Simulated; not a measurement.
## AlP: band structure with PBEsol

**Measured values to compare with.**

A printed reference work, data compilation reports, for a bulk crystal of AlP at 4.2 K: band gap 2.505 eV (indirect).

Crystal: AlP.

```
CELL_PARAMETERS angstrom
0.00000 2.72550 2.72550
2.72550 0.00000 2.72550
2.72550 2.72550 0.00000
ATOMIC_POSITIONS crystal
P 0.75000 0.75000 0.75000
Al 0.00000 0.00000 0.00000
```

* Program: an electronic-structure code
* Task: band structure
* Functional: PBEsol
* Potentials or basis: all-electron LAPW, scalar-relativistic
* Cutoff: 218 eV (chosen from the basis error)
* Basis error allowed: 0.001 eV/atom
* k mesh: 8 × 8 × 8
* Occupations: fermi-dirac, width 0.05 eV
* Spin: no spin polarisation

```yaml
Pressure: 0.9 GPa
Band_gap_on_the_k_mesh: 1.43 eV, indirect (least direct gap 3.24 eV)
Band_gap_along_the_path: 1.43 eV, indirect (least direct gap 3.24 eV)
```

Levels at the corners of the path, in eV from the valence-band top:
| point | band 9 | band 10 | band 11 | band 12 | band 13 | band 14 | band 15 | band 16 |
| --- | --- | --- | --- | --- | --- | --- | --- | --- |
| Γ | -11.56 | 0.00 | 0.00 | 0.00 | 3.24 | 4.51 | 4.51 | 4.51 |
| X | -9.17 | -5.36 | -2.13 | -2.13 | 1.43 | 2.37 | 11.03 | 11.03 |
| W | -9.12 | -4.95 | -3.24 | -2.88 | 4.22 | 5.92 | 6.04 | 6.31 |
| K | -9.20 | -5.06 | -3.49 | -1.76 | 2.31 | 5.04 | 8.41 | 8.69 |
| Γ | -11.56 | 0.00 | 0.00 | 0.00 | 3.24 | 4.51 | 4.51 | 4.51 |
| L | -9.85 | -5.60 | -0.77 | -0.77 | 2.75 | 4.74 | 4.74 | 8.10 |
| U | -9.20 | -5.06 | -3.49 | -1.76 | 2.31 | 5.04 | 8.41 | 8.69 |
| W | -9.12 | -4.95 | -3.24 | -2.88 | 4.22 | 5.92 | 6.04 | 6.31 |

It took 7.7 s on 1 thread of Arm Neoverse V1, on a shared host, peak memory 0.23 GiB.

Measured gap of AlP: 2.505 eV (indirect; 4.2 K; a printed reference work, data compilation). This calculation gives 1.43 eV (-1.07 eV). The value is that of PBEsol, without temperature or zero-point motion. Semilocal functionals fall short of measured gaps as a rule.
